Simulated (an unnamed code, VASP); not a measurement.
Two plane-wave programs on CaB2H8

Contents of POSCAR:

```
CaB2H8
1.0
    6.8059700000      0.0000000000      0.0000000000
    0.0000000000      6.8059700000      0.0000000000
    0.0000000000      0.0000000000      4.3613190000
Ca B H
2 4 16
Direct
    0.5000000000      0.0000000000      0.0172200000
    0.0000000000      0.5000000000      0.5172200000
    0.2135500000      0.3117320000      0.0233260000
    0.7864500000      0.6882680000      0.0233260000
    0.3117320000      0.7864500000      0.5233260000
    0.6882680000      0.2135500000      0.5233260000
    0.1663780000      0.4855010000      0.0241220000
    0.8336220000      0.5144990000      0.0241220000
    0.3916810000      0.3184490000      0.0563720000
    0.6083190000      0.6815510000      0.0563720000
    0.1342110000      0.2200240000      0.2312770000
    0.8657890000      0.7799760000      0.2312770000
    0.2330240000      0.8308080000      0.2802950000
    0.7669760000      0.1691920000      0.2802950000
    0.4855010000      0.8336220000      0.5241220000
    0.5144990000      0.1663780000      0.5241220000
    0.3184490000      0.6083190000      0.5563720000
    0.6815510000      0.3916810000      0.5563720000
    0.2200240000      0.8657890000      0.7312770000
    0.7799760000      0.1342110000      0.7312770000
    0.1691920000      0.2330240000      0.7802950000
    0.8308080000      0.7669760000      0.7802950000
```

INCAR.step1

```
SYSTEM = CaB2H8
PREC = Accurate ; ENCUT = 520
ISMEAR = -1 ; SIGMA = 0.02
LREAL = Auto ; LASPH = .True.
NELM = 100 ; NBANDS = 41
GGA = PE ; ALGO = Normal
EDIFF = 1E-4 ; LWAVE = .True.
LCHARG = .False.
```

INCAR.step2

```
SYSTEM = CaB2H8
PREC = Accurate ; ENCUT = 520
EDIFF = 1E-8 ; ISMEAR = -1
SIGMA = 0.02 ; LREAL = Auto
LASPH = .True. ; NELM = 100
ALGO = Normal ; ISIF = 2
LWAVE = .False. ; LCHARG = .False.
METAGGA = R2SCAN ; LMIXTAU = .True.
LEFG = .True. ; NBANDS = 41
ISTART = 1
```

File KPOINTS:

```
Automatic mesh
0
Gamma
  4 4 7
  0 0 0
```

Input for the unnamed code:

```yaml
crystal:
  lattice:
    - [6.80597, 0.0, 0.0]
    - [0.0, 6.80597, 0.0]
    - [0.0, 0.0, 4.361319]
  atoms:
    - { symbol: Ca, position: [0.5, 0.0, 0.01722] }
    - { symbol: Ca, position: [0.0, 0.5, 0.51722] }
    - { symbol: B, position: [0.21355, 0.311732, 0.023326] }
    - { symbol: B, position: [0.78645, 0.688268, 0.023326] }
    - { symbol: B, position: [0.311732, 0.78645, 0.523326] }
    - { symbol: B, position: [0.688268, 0.21355, 0.523326] }
    - { symbol: H, position: [0.166378, 0.485501, 0.024122] }
    - { symbol: H, position: [0.833622, 0.514499, 0.024122] }
    - { symbol: H, position: [0.391681, 0.318449, 0.056372] }
    - { symbol: H, position: [0.608319, 0.681551, 0.056372] }
    - { symbol: H, position: [0.134211, 0.220024, 0.231277] }
    - { symbol: H, position: [0.865789, 0.779976, 0.231277] }
    - { symbol: H, position: [0.233024, 0.830808, 0.280295] }
    - { symbol: H, position: [0.766976, 0.169192, 0.280295] }
    - { symbol: H, position: [0.485501, 0.833622, 0.524122] }
    - { symbol: H, position: [0.514499, 0.166378, 0.524122] }
    - { symbol: H, position: [0.318449, 0.608319, 0.556372] }
    - { symbol: H, position: [0.681551, 0.391681, 0.556372] }
    - { symbol: H, position: [0.220024, 0.865789, 0.731277] }
    - { symbol: H, position: [0.779976, 0.134211, 0.731277] }
    - { symbol: H, position: [0.169192, 0.233024, 0.780295] }
    - { symbol: H, position: [0.830808, 0.766976, 0.780295] }
kpoints:
  mp_grid: { grid: [4, 4, 7] }
scf:
  occupations: { method: fermi_dirac, width: 0.02 }
hamiltonian:
  xc: r2scan
  pseudopotentials: { kind: paw }
output:
  forces: true
  stress: true
  populations: true
  efg:
    quadrupole_moments_barn: { Ca: -0.0408, B: 0.04059, H: 0.00285783 }
    contact_densities: true
```

Alike in both runs: task electric field gradients; functional r2SCAN; k mesh 4 × 4 × 7; occupations fermi-dirac, width 0.02 eV; no spin polarisation.

|  | VASP | unnamed code |
| --- | --- | --- |
| version | VASP 6.6.1 | unnamed code |
| potentials or method | VASP PAW PBE potentials, release 64 (Ca_sv, B, H) | plane-wave PAW, scalar-relativistic |
| plane-wave cutoff (eV) | 520 | 500 |
| valence electrons in the cell | 48 | 48 |

The unnamed code gave:

| Property | Result |
| --- | --- |
| gap on the k mesh at the Fermi level (eV) | 5.63 |
| pressure (GPa) | -1.2 |
| largest component of the traceless stress (GPa) | 0.24 |
| rms of the force components (eV/Å) | 0.069 |
| Vzz of the field gradient on the site that differs most (V/Å²) | 1.7 |

Q: What did VASP give for the same quantities?

A: gap on the k mesh at the Fermi level (eV): 5.64; pressure (GPa): -1.1; largest component of the traceless stress (GPa): 0.26; rms of the force components (eV/Å): 0.061; Vzz of the field gradient on the site that differs most (V/Å²): 1.8.

Atom by atom the forces differ by 0.009 eV/Å (rms over components). With one functional, cell and mesh, what is left measures potentials, basis and numerics.

Caveats: the PAW data sets were made with another functional, which shifts forces and pressure a little (VASP); an odd mesh through Γ misses points on the zone boundary, where band edges often lie. r2SCAN opens gaps a little over a GGA but as a rule still falls short of measured ones.

Time and hardware:

|  | unnamed code | VASP |
| --- | --- | --- |
| wall time | 55 s | not given |
| run on | 1 thread | 1 core |
| processor | Arm Neoverse V2 | AMD EPYC 9R45 (Zen 5) |
| launch command | `dft run input.yaml --threads 1 --pin off --max-ram 2560MiB --backend cpu --events-out ev --progress --plain --runs-dir out` | `mpirun -np 1 vasp_std > vasp.out` |

Each time is that of a single run on a host shared with other jobs, which can slow it. A run may also have computed things that aren't shown. The unnamed code was a development build.
